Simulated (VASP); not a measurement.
Wanted: the native input for a VASP 6.6.1 run.

```
Task                   : single point
Functional             : PBE
Potentials or basis    : VASP PAW PBE potentials, release 64 (Li_sv, O)
Cutoff                 : 520 eV
k mesh                 : 2 × 3 × 3
Occupations            : fermi-dirac, width 0.05 eV
Spin                   : no spin polarisation
Dipole correction      : no
Further INCAR settings : LREAL = Auto; ALGO = Fast; EDIFF = 1e-07; NBANDS = 76
```

The structure of Li7O16 (a cell with a defect) lies in POSCAR:

```
Li7O16
1.0
    8.0269680000      0.0000000000      0.0000000000
    0.0000000000      4.9032468600      0.0000000000
    0.0000000000      0.0000000000      5.9538708000
Li O
7 16
Direct
    0.2441403778      0.4910554310      0.2436383067
    0.0273795784      0.0065933862      0.4644724571
    0.2502558874      0.4829499855      0.7577307522
    0.4842287897     -0.0009114369      0.0032703095
    0.7551133878      0.5038883561      0.2937337841
    0.4789514546     -0.0012536591      0.4975897361
    0.9723601739      0.9084482440      0.8953338390
    0.0493644674      0.3849192288      0.0489913217
    0.4435602584      0.5860088390      0.0397034145
    0.3091621893      0.0806710352      0.2323580821
    0.1855396708      0.9006173105      0.2342667563
    0.0727052855      0.4108536767      0.4815519342
    0.4278510890      0.5903161890      0.4443774628
    0.3140559424      0.0820837725      0.7508340624
    0.1875613557      0.8888830451      0.7328770050
    0.5595110134      0.4016340715      0.0750090177
    0.9348239584      0.5741324229      0.0744438391
    0.8077257814      0.0912729897      0.3259975007
    0.6891882464      0.9116748815      0.3164937674
    0.5413620685      0.4019907739      0.4258557307
    0.9563896355      0.5981626224      0.4672778590
    0.8070377258      0.1099956856      0.6788581976
    0.6887008893      0.9314334216      0.7006237018
```

The input as run:

INCAR

```
SYSTEM = Li7O16
PREC = Accurate
ENCUT = 520
EDIFF = 1E-7
ISMEAR = -1
SIGMA = 0.05
LREAL = Auto
LASPH = .True.
NELM = 60
ALGO = Fast
ISIF = 2
LWAVE = .False.
LCHARG = .True.
GGA = PE
LELF = .True.
LVHAR = .True.
NBANDS = 76
```

KPOINTS

```
Automatic mesh
0
Gamma
  2 3 3
  0 0 0
```

Potentials or basis: VASP PAW PBE potentials, release 64 (Li_sv, O).

The run is started by

```sh
$ cat potpaw_PBE.64/Li_sv/POTCAR potpaw_PBE.64/O/POTCAR > POTCAR
$ mpirun -np 1 vasp_std > vasp.out
```

It gave:

| Quantity | Value |
| --- | --- |
| Largest force | 0.579 eV/Å |
| Band gap on the k mesh | none (metal or under the smearing width) |

Caveat: the k mesh is coarse (spacing up to 0.43 Å⁻¹), so the values aren't converged; an odd number of electrons without spin polarisation forces a metal; a magnetic or distorted state may lie lower.

It took 7.3 min on 1 thread of Intel(R) Xeon(R) Platinum 8488C (Sapphire Rapids), with other jobs on the host, peak memory 0.36 GiB.
